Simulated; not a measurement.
Property card for Ti3AlC

All numbers below come from DFT PBE, scalar-relativistic, plane waves, PAW.

Cutoff 420 eV; k points 8×8×8 on the computed 5-atom cell (Γ-centred); Gaussian smearing, width 0.10 eV; no spin polarisation.

The structure is relaxed at this level of theory with its symmetry kept. Whether it is the stable form of this composition wasn't checked.

```cif
data_structure
_symmetry_space_group_name_H-M 'Pm-3m'
_symmetry_Int_Tables_number 221
_cell_length_a 4.1789
_cell_length_b 4.1789
_cell_length_c 4.1789
_cell_angle_alpha 90.000
_cell_angle_beta 90.000
_cell_angle_gamma 90.000
_cell_volume 72.98
loop_
_atom_site_label
_atom_site_type_symbol
_atom_site_symmetry_multiplicity
_atom_site_Wyckoff_symbol
_atom_site_fract_x
_atom_site_fract_y
_atom_site_fract_z
_atom_site_occupancy
Ti1 Ti 3 c 0.50000 0.50000 0.00000 1
Al1 Al 1 a 0.00000 0.00000 0.00000 1
C1 C 1 b 0.50000 0.50000 0.50000 1
```

(1) Formation energy from the elements' standard states (uncorrected)?

(2) Density of states at the Fermi level?

(3) Löwdin character within 0.5 eV of the Fermi level?

(4) Bader charges (e)?

## Answers

(1) -0.603 eV/atom.

(2) 2.89 states/eV per cell.

(3) Ti 3d 91 %.

(4) Ti (3 in the cell) 1.14, Al (1 in the cell) -1.14, C (1 in the cell) -2.27.

Time and hardware: 4 timed runs behind this took 1.9 to 35 s of wall time each, on 1 to 4 threads of Intel Xeon 6975P-C (Granite Rapids), where recorded. Of these: PBE single point, 35 s on one thread. Launch command of the longest: `dft run input.yaml --threads 1 --pin off --max-ram 2560MiB --backend cpu --events-out ev --progress --plain --runs-dir out`. Some hosts were shared, and the program was a development build.
